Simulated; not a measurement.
## Calculated with an electronic-structure code: ZrRh, settings compared

input.yaml:

```yaml
crystal:
  lattice:
    - [3.27761865, 0.0, 0.0]
    - [0.0, 3.27761865, 0.0]
    - [0.0, 0.0, 3.27761865]
  atoms:
    - { symbol: Zr, position: [0.5, 0.5, 0.5] }
    - { symbol: Rh, position: [0.0, 0.0, 0.0] }
  symmetry: { tolerance: 0.0003 }
kpoints:
  mp_grid: { grid: [6, 6, 6], shift: [0, 0, 0] }
magnetization:
  spin_polarized: false
scf:
  occupations: { method: fermi_dirac }
hamiltonian:
  pseudopotentials: { kind: paw }
  xc: pbesol
basis:
  ecutwfc: 420
output:
  forces: true
  stress: true
  eigenvalues: true
```

Run with:

```bash
dft run input.yaml --threads 1 --pin off --max-ram 2560MiB --backend cpu --events-out ev --progress --plain --runs-dir out
```

Origin of the cell: a database entry, scaled a little.

The smearing width isn't typed, so it takes its default of 0.1 eV.

Output of this run (shortened):

```
SCF iter   1: F=—  HF=-10468.904784 eV  Δρ=7.56e-3  dr2=2.07e-2
SCF iter   2: F=—  HF=-10468.902523 eV  Δρ=3.78e-3  dr2=4.93e-3
SCF iter   3: F=—  HF=-10468.901438 eV  Δρ=2.73e-4  dr2=6.92e-6
SCF iter   4: F=—  HF=-10468.901446 eV  Δρ=3.53e-5  dr2=1.57e-7
SCF iter   5: F=-10468.901446 eV  HF=-10468.901446 eV  Δρ=4.69e-6  dr2=3.77e-9
SCF iter   6: F=-10468.901446 eV  HF=-10468.901446 eV  Δρ=3.89e-7  dr2=3.62e-11
SCF 1 converged in 6 iterations: F = -10468.901446 eV  dr2 = 3.62e-11
SCF converged after 6 iterations
Free energy (F): -10468.901446 eV
Harris-Foulkes:  -10468.901446 eV  (|F-HF|=2.18e-11)
Internal energy: -10468.844863 eV  (E = F + TS)
E sigma→0 (E₀):  -10468.873154 eV
Entropy (-TS):   -0.056583 eV (-28.292 meV/atom)
Fermi energy:    18.166270 eV
--- Per-component energies (eV) ---
  E_band       = -207.450397
  E_kinetic    = 907.555724
  E_local      = -2453.471489  (includes V_loc(G=0)·N_el)
  E_nonlocal   = 438.549533
  E_hartree    = 861.685392
  E_xc         = -381.763372
  E_vxc        = -469.187970  (∫ρ·V_xc dr)
  E_paw        = -6424.408036  (= ΣΔE_a)
  E_vpaw       = -354.268176  (= ΣTr[D̂ρ^β])
  E_aug_tail   = 0.000851  (compensation charges beyond the density's cutoff)
  E_ewald      = -3417.435386
  E_core_change = 0.441920  (= ΣΔE_core)
  E_smearing   = -0.056583  (= −TS)
  Σ components = -10468.901446   (vs F -10468.901446, Δ=0.00e0)
--- Forces (eV/Å), atoms counted from 1 ---
  atom   1  Zr     0.000000     0.000000     0.000000
  atom   2  Rh    -0.000000     0.000000    -0.000000
  max |Σ_I F_I| component: 0.0 eV/Å
--- Stress (GPa, compression-positive) ---
       -3.148290       0.000000       0.000000
        0.000000      -3.148290       0.000000
        0.000000       0.000000      -3.148290
  P = ⅓ Tr σ = -3.1483 GPa (-31.483 kbar)
```

The same input was run again with these changes:

1. `hamiltonian.dispersion` default → d3bj; `hamiltonian.xc` pbesol → pbe; `accuracy` default → low
2. `basis.ecutwfc` 420 → "600 eV"; `scf.mixing.algorithm` default → anderson; `scf.mixing.beta` default → 0.9; `accuracy` default → high
3. `hamiltonian.hubbard` default → { sites: [{ species: Rh, l: d, u_eff: 2.0 }], double_counting: amf }
4. `kpoints.mp_grid.grid` [6, 6, 6] → [2, 2, 2]; `kpoints.mp_grid.shift` [0, 0, 0] → [0.5, 0.5, 0.5]

```csv
run,end,SCF iterations,P (GPa),max force component (eV/Å),moment (μB),ΔE(σ→0) (meV/atom)
base,converged,6,-3.15,0.000,–,0
1,converged,6,-2.45,0.000,–,–
2,converged,8,-3.16,0.000,–,-1.15
3,converged,9,-3.09,0.000,–,–
4,converged,7,-5.32,0.000,–,-255.52
```

Energies are compared only where functional, datasets, charge and starting cell are the same.

Not properties of the system: run 1 (too coarse or loose: `accuracy` = low), run 4 (too coarse or loose: `kpoints.mp_grid.grid` = [2, 2, 2]).

Caveats of the base run: no moments, though an odd count or open d shells may carry them; the k mesh is coarse if the cell is a metal.

The base run took 1 s of wall time on 1 CPU thread(s) of a shared host, from the program's own first density.
